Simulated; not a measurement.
Calculated ¹⁷³Yb nuclear quadrupole resonance for Yb4Cl6O

Cell: an entry of the Crystallography Open Database (COD), its atoms then relaxed with PBE in this cell.

```cif
data_Yb4Cl6O
_symmetry_space_group_name_H-M 'P6_3mc'
_symmetry_Int_Tables_number 186
_cell_length_a 9.1460
_cell_length_b 9.1460
_cell_length_c 6.8940
_cell_angle_alpha 90.000
_cell_angle_beta 90.000
_cell_angle_gamma 120.000
loop_
_atom_site_label
_atom_site_type_symbol
_atom_site_symmetry_multiplicity
_atom_site_Wyckoff_symbol
_atom_site_fract_x
_atom_site_fract_y
_atom_site_fract_z
Yb1 Yb 2 b 0.3333 0.6667 0.4338
Yb3 Yb 6 c 0.1981 0.8019 0.0006
Cl9 Cl 6 c 0.4634 0.5366 0.7131
Cl15 Cl 6 c 0.1391 0.8609 0.3858
O O 2 b 0.3333 0.6667 0.1091
```

One atom of each set is listed.

All values are calculated (DFT, PBE, plane waves and PAW, scalar-relativistic, 420 eV cutoff, Γ-centred 3×3×3 k-points, Fermi–Dirac smearing 0.02 eV), not measured.

¹⁷³Yb: I = 5/2, Q = 2800 mb (year-2017 value). Static lattice, zero field.

Question: Predict the zero-field ¹⁷³Yb lines of each site.

Answer: For I = 5/2 and η = 0 the lines are 3|C_Q|/20 and twice that; η pulls their ratio below 2.

```json
{"site": "Yb1", "atoms": "2", "V_zz (10²¹ V/m²)": "-30.1", "C_Q (MHz)": "-2040", "η": "0.00", "line frequencies (MHz)": "306.0, 612.1"}
{"site": "Yb3", "atoms": "6", "V_zz (10²¹ V/m²)": "-21.5", "C_Q (MHz)": "-1452", "η": "0.29", "line frequencies (MHz)": "237.4, 428.6"}
```

An axis of threefold or higher order runs through Yb1, so V_zz lies along it and η is zero. At Yb3 V_zz points along its shortest bond, to O (within 4°).

Without spin–orbit coupling the gradients at and beside Yb can be off by some per cent, at some sites by more. With a gap of 0.5 eV on this mesh, the gradients can still move by some per cent as the k-mesh gets denser.

Timing: the run behind this (22 atoms in its input) took 2.6 min (wall time) on one thread of Intel Xeon 6975P-C (Granite Rapids). Launch command: `dft run input.yaml --threads 1 --pin off --max-ram 3072MiB --backend cpu --events-out ev --progress --plain --runs-dir out`. The host was shared with other jobs. The program was a development build.
